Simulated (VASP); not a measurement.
Crystal: HfMg3.

```
Hf Mg
1.0
     3.02573    0.00000    0.00000
     0.00000    5.08932    0.00000
     0.00000    0.00000    5.79351
Hf Mg
1 3
Direct
  0.50000 0.00000 0.15988
  0.50000 0.50000 0.84918
  0.00000 0.50000 0.33285
  0.00000 0.00000 0.65809
```

The cell comes from a database or a generator and needn't be the stable form of this composition.

* Program: VASP 6.6.1
* Task: relaxation of cell and atoms
* Functional: PBEsol
* Dispersion: D3
* Potentials or basis: VASP PAW PBE potentials, release 64 (Hf_pv, Mg)
* Cutoff: 600 eV
* k mesh: 9 × 5 × 5
* Occupations: methfessel-paxton, width 0.2 eV
* Spin: no spin polarisation

At the start: pressure -2.8 GPa; volume 22.30 Å³/atom.

Problem. Where does the relaxation end?

Solution. Over 14 steps the energy falls by 16.7 meV/atom and the volume is 21.03 Å³/atom (-5.7 %); space group Pmm2 (No. 25, to 0.05 Å).

Step by step:
| step | energy change (eV) | largest force (eV/Å) | pressure (GPa) | volume (Å³) |
| --- | --- | --- | --- | --- |
| 1 | 0.0000 | 0.0921 | -2.85 | 89.21 |
| 2 | -0.0070 | 0.0897 | -2.66 | 88.84 |
| 3 | -0.0524 | 0.1526 | 0.54 | 83.53 |
| 4 | -0.0536 | 0.1370 | 0.17 | 84.04 |
| 5 | -0.0548 | 0.1199 | 0.02 | 84.24 |
| 6 | -0.0597 | 0.0447 | -0.34 | 84.65 |
| 7 | -0.0631 | 0.0733 | -0.32 | 84.53 |
| 8 | -0.0645 | 0.0787 | -0.08 | 84.14 |
| 9 | -0.0649 | 0.0691 | 0.08 | 83.92 |
| 10 | -0.0652 | 0.0556 | 0.18 | 83.79 |
| 11 | -0.0657 | 0.0332 | 0.25 | 83.72 |
| 12 | -0.0663 | 0.0071 | 0.21 | 83.82 |
| 13 | -0.0666 | 0.0080 | 0.08 | 84.02 |
| 14 | -0.0666 | 0.0044 | 0.01 | 84.12 |

Final structure:
```
CELL_PARAMETERS angstrom
2.91086 0.00000 0.00000
0.00000 4.99898 0.00000
0.00000 0.00000 5.78070
ATOMIC_POSITIONS crystal
Hf 0.50000 0.00000 0.15276
Mg 0.50000 0.50000 0.85414
Mg 0.00000 0.50000 0.34392
Mg 0.00000 0.00000 0.64919
```

Caveat: the PAW data sets were made with another functional, which shifts forces and pressure a little; pairwise dispersion overbinds metals, which lowers pressure and volume.

Cost: the PBEsol+D3 cell relaxation behind this (4 atoms in its input) needed 13 min of wall time on one MPI rank of Intel Xeon Platinum 8259CL (Skylake/Cascade Lake). The host was shared with other jobs.
